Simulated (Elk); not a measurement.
**InTe: equation of state with PBEsol**

The system is InTe.

```xyz
2
Lattice="0.0000 3.0800 3.0800 3.0800 0.0000 3.0800 3.0800 3.0800 0.0000" Properties=species:S:1:pos:R:3 pbc="T T T"
Te    3.0800    3.0800    3.0800
In    0.0000    0.0000    0.0000
```

* Program: Elk 11.2.3 (patched build)
* Task: equation of state
* Functional: PBEsol
* Potentials or basis: APW+lo converged
* rgkmax: 10
* k mesh: 8 × 8 × 8
* Occupations: fermi-dirac, width 0.05 eV
* Spin: no spin polarisation

| Item | Value |
| --- | --- |
| Equilibrium volume | 29.31 Å³/atom |
| Bulk modulus | 48 GPa |
| Pressure derivative of the bulk modulus | 4.9 |

Energy against volume, from the lowest point:
```csv
volume (Å³/atom),energy (meV/atom)
27.465,19.81
28.049,8.85
28.634,2.40
29.218,0.00
29.802,1.09
30.387,5.40
30.971,12.50
```

All runs of the series together: 4.3 min on 2 threads of Arm Neoverse V2, on a shared host.

The run has no spin-orbit coupling, so splittings on Te are missing. Zero-point motion and thermal expansion aren't in these numbers.
